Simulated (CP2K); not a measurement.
**Ir2P: energy against volume and a worked fit**

```cif
data_structure
_symmetry_space_group_name_H-M 'Fm-3m'
_symmetry_Int_Tables_number 225
_cell_length_a 5.5350
_cell_length_b 5.5350
_cell_length_c 5.5350
_cell_angle_alpha 90.000
_cell_angle_beta 90.000
_cell_angle_gamma 90.000
_cell_volume 169.57
loop_
_atom_site_label
_atom_site_type_symbol
_atom_site_symmetry_multiplicity
_atom_site_Wyckoff_symbol
_atom_site_fract_x
_atom_site_fract_y
_atom_site_fract_z
_atom_site_occupancy
Ir1 Ir 8 c 0.75000 0.25000 0.25000 1
P1 P 4 a 0.00000 0.00000 0.00000 1
```

The cell was scaled at fixed shape and fractions and run with CP2K, GTH_POTENTIALS Ir GTH-PADE-q17, P GTH-PADE-q5; TZVP-MOLOPT-PBE-GTH basis; LDA, k mesh 8 × 8 × 8 on the cell of 3 atoms, fermi-dirac occupations of 0.1 eV, no spin polarisation, no spin-orbit coupling. Energies are those that the program minimises, any entropy of the smearing included. For a metal such a mesh isn't converged to the digits shown.

```tsv
V (Å³/atom)	energy over the lowest row (meV/atom)
13.2831	19.53
13.5657	?
13.8483	0.00
14.1310	8.74
14.4136	28.18
14.6962	57.22
14.9788	94.80
```

Problem. Fit the third-order Birch-Murnaghan form, give V0, B0 and B′, and predict the energy left open.

Solution. With y = (V0/V)^(2/3), E = E0 + (9 V0 B0/16) [(y - 1)³ B′ + (y - 1)² (6 - 4y)]. Least squares through the rows shown give V0 = 13.7773 Å³/atom, E0 = -0.39 meV, B0 = 337.6 GPa (1 eV/Å³ = 160.218 GPa) and B′ = 4.31, with a largest miss of 0.02 meV. At V = 13.5657 the form with these constants gives 3.13 meV; the run gave 3.16 meV an atom. Measured modulus: 306 GPa at 300 K (pmc:4764854, doi:10.1038/srep21787), so the fit lies +10.3 % from it. The runs are for a static lattice.

Cost: the LDA equation of state behind this (3 atoms in its input) needed 9 min of wall time on one thread of Arm Neoverse V2. The host was shared, so the time is rough.
